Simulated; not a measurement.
# Na-23 fingerprints of the forms of Na₂CO₃

Computed with an electronic-structure code: DFT, PBE, plane waves and PAW, scalar-relativistic, 420 eV cutoff. Q(Na-23) = 104.0 mb, I = 3/2. The cells come from the Materials Project (computed, not necessarily observed phases), with the atoms as given. Calculated pressures reach 4 GPa in size and forces 0.3 eV/Å in them. Spin–orbit coupling is left out.

(1) Rank the structures by their largest Na-23 |C_Q|, smallest first.
A.
Na2CO3
```cif
data_Na2CO3
_symmetry_space_group_name_H-M 'C2/m'
_symmetry_Int_Tables_number 12
_cell_length_a 9.1771
_cell_length_b 5.2854
_cell_length_c 6.2852
_cell_angle_alpha 90.000
_cell_angle_beta 95.692
_cell_angle_gamma 90.000
loop_
_atom_site_label
_atom_site_type_symbol
_atom_site_symmetry_multiplicity
_atom_site_Wyckoff_symbol
_atom_site_fract_x
_atom_site_fract_y
_atom_site_fract_z
Na1 Na 2 a 0.0000 0.0000 0.0000
Na2 Na 2 c 0.0000 0.0000 0.5000
Na3 Na 4 i 0.3262 0.0000 0.2287
C C 4 i 0.3303 0.0000 0.7548
O7 O 8 j 0.3989 0.7866 0.7396
O11 O 4 i 0.1925 0.0000 0.7883
```
B.
Na2CO3
Space group P6_3/mmc (No. 194); a = 5.2106, c = 6.0727 Å, γ = 120.00°.

```csv
site,Wyckoff,site symmetry,x,y,z
Na1,2c,-6m2,0.3333,0.6667,0.2500
Na3,2a,-3m.,0.0000,0.0000,0.5000
C,2d,-6m2,0.6667,0.3333,0.2500
O,6h,mm2,0.8096,0.6193,0.2500
```

Results:

(1) A (4.08 MHz), B (4.93 MHz).

Cost: of two timed runs behind this (inputs of 12 atoms), the shorter took 4.9 s of wall time and the longer 18 s, on one thread of Intel Xeon 6975P-C (Granite Rapids) or Intel Xeon Platinum 8375C (Ice Lake). Launch command: `dft run input.yaml --threads 1 --pin off --max-ram 2560MiB --backend cpu --events-out ev --progress --plain --runs-dir out`. The hosts were shared, so the times are rough. The program was a development build.
